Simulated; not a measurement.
A plane-wave DFT run (scalar-relativistic PAW potentials unless the input names others): input and command.

```yaml
crystal:
  lattice:
    - [2.2599557584, -3.9143581964, 0.0]
    - [2.2599557584, -1.3047860655, -7.4182652873]
    - [14.3132038002, 0.434754717, -4.945757467]
  atoms:
    - { symbol: Zn, position: [0.0416835801, -0.1269043633, 0.9383144572] }
    - { symbol: Zn, position: [-0.1805164199, 0.3175623034, 0.2716477905] }
    - { symbol: Zn, position: [-0.0694164199, 0.09532897, 0.6049811239] }
    - { symbol: Cd, position: [0.2619464231, -0.0655581969, 0.1043849708] }
    - { symbol: Cd, position: [0.3730464231, -0.2877915302, 0.4377183041] }
    - { symbol: Cd, position: [0.4841464231, -0.5100248636, 0.7710516374] }
    - { symbol: Te, position: [0.1195852142, 0.3472948608, 0.061676181] }
    - { symbol: Te, position: [0.2306852142, 0.1250615275, 0.3950095144] }
    - { symbol: Te, position: [0.3417852142, -0.0971718059, 0.7283428477] }
    - { symbol: Te, position: [-0.0917264174, 0.2599898328, 0.8982910577] }
    - { symbol: Te, position: [0.6860735826, 0.7044564994, 0.231624391] }
    - { symbol: Te, position: [-0.2028264174, 0.4822231661, 0.5649577243] }
basis:
  ecutwfc: 420
kpoints:
  mp_grid: { grid: [6, 4, 3] }
hamiltonian:
  xc: pbe
scf:
  occupations: { method: gaussian, width: 2.0 }
  max_iter: 50
output:
  forces: true
  eigenvalues: true
  stress: true
```

```bash
dft run input.yaml --threads 2 --pin off --max-ram 5120MiB --backend cpu --events-out ev --progress --plain --runs-dir out
```

Abridged log:
```
Basis set: ecut = 420 eV, 7703 PW (Γ), exchange–correlation on 64×108×216 points (8 copies of the dense FFT grid, shifted against one another)
Bands: 155, of which v1, the nominal top of the filled ones, is band 96 counted from 1 (95 counted from 0)
Symmetry: 1 space group operations
k-points: 38 of 72 (time reversal used)
SCF iter   1: F=—  HF=-76606.676620 eV  |F-HF|=—  |Δ(HF+E_count)|=         —  Δρ=6.09e-3  dr2=6.73e-1  ethr=1.77e-3  ⟨swp⟩=10.0  Hψ=29488  notcnv=0
SCF iter   2: F=—  HF=-76606.544901 eV  |F-HF|=—  |Δ(HF+E_count)|=   1.32e-1  Δρ=1.97e-3  dr2=2.17e-2  ethr=3.51e-4  ⟨swp⟩=1.1  Hψ=6811  notcnv=0
SCF iter   3: F=—  HF=-76606.546207 eV  |F-HF|=—  |Δ(HF+E_count)|=   1.31e-3  Δρ=1.82e-3  dr2=1.66e-2  ethr=1.13e-5  ⟨swp⟩=2.0  Hψ=8961  notcnv=0
SCF iter   4: F=—  HF=-76606.540990 eV  |F-HF|=—  |Δ(HF+E_count)|=   5.22e-3  Δρ=5.69e-4  dr2=1.06e-3  ethr=8.63e-6  ⟨swp⟩=2.0  Hψ=9674  notcnv=0
SCF iter   5: F=—  HF=-76606.540663 eV  |F-HF|=—  |Δ(HF+E_count)|=   3.27e-4  Δρ=1.89e-4  dr2=1.15e-4  ethr=5.53e-7  ⟨swp⟩=2.0  Hψ=6709  notcnv=0
SCF iter   6: F=—  HF=-76606.540655 eV  |F-HF|=—  |Δ(HF+E_count)|=   8.35e-6  Δρ=4.39e-5  dr2=1.14e-5  ethr=6.01e-8  ⟨swp⟩=2.0  Hψ=7799  notcnv=0
SCF iter   7: F=—  HF=-76606.540698 eV  |F-HF|=—  |Δ(HF+E_count)|=   4.30e-5  Δρ=1.74e-5  dr2=1.62e-6  ethr=5.96e-9  ⟨swp⟩=2.1  Hψ=8844  notcnv=0
SCF iter   8: F=—  HF=-76606.540699 eV  |F-HF|=—  |Δ(HF+E_count)|=   9.98e-7  Δρ=5.62e-6  dr2=1.50e-7  ethr=8.43e-10  ⟨swp⟩=2.0  Hψ=8950  notcnv=0
SCF iter   9: F=-76606.540699 eV  HF=-76606.540699 eV  |F-HF|=1.48e-9  |Δ(HF+E_count)|=   6.19e-8  Δρ=1.73e-6  dr2=1.25e-8  ethr=5.21e-11  ⟨swp⟩=11.6  Hψ=26287  notcnv=0
SCF 1 converged in 9 iterations: F = -76606.540699 eV  dr2 = 1.25e-8
SCF converged after 9 iterations
Free energy (F): -76606.540699 eV
Harris-Foulkes:  -76606.540699 eV  (|F-HF|=1.48e-9)
Internal energy: -76597.588401 eV  (E = F + TS)
E sigma→0 (E₀):  -76602.064550 eV
Entropy (-TS):   -8.952298 eV (-746.025 meV/atom)
Fermi energy:    7.416975 eV
--- Forces (eV/Å), atoms counted from 1 ---
  atom   1  Zn     0.11845063     0.06841088     0.33858019
  atom   2  Zn    -0.14329740    -0.08273204     0.23181229
  atom   3  Zn    -0.01675525    -0.00967310     0.14701001
  atom   4  Cd    -0.35363596    -0.20407007     0.10631362
  atom   5  Cd     0.02290534     0.01322418    -0.14060590
  atom   6  Cd    -0.11793299    -0.06809417    -0.15934743
  atom   7  Te     0.59179825     0.34182072    -0.77744990
  atom   8  Te     0.04854318     0.02802707    -0.14337238
  atom   9  Te    -0.13265136    -0.07658154    -0.14592084
  atom  10  Te    -0.04466506    -0.02601683     0.11612695
  atom  11  Te     0.06193864     0.03571843     0.28751761
  atom  12  Te    -0.03468525    -0.02002628     0.13932870
--- Stress (GPa, compression-positive) ---
        2.127053      -0.021412       0.125907
       -0.021412       2.152041       0.072689
        0.125907       0.072689       2.110167
  P = ⅓ Tr σ = 2.1298 GPa (21.298 kbar)
```

**Question.** Find the fault.

**Answer.** The fault is a smearing of electronvolts (scf.occupations: {"method": "gaussian", "width": 0.05} → {"method": "gaussian", "width": 2.0}, the first being the value of the sound run). Setting it back cures it. The run converged all the same, with an energy at zero smearing 42.49 meV/atom above the reference's, pressure 2.13 GPa, largest force 1.035 eV/Å, no gap on the mesh, so convergence alone doesn't show that an input is right. A reference run from the same start on usual settings converged with pressure 0.49 GPa, largest force 1.494 eV/Å, no gap on the mesh.

It took 110 s on 2 threads of Intel(R) Xeon(R) CPU @ 2.80GHz (Skylake/Cascade Lake), with other jobs on the host, peak memory 2.1 GiB.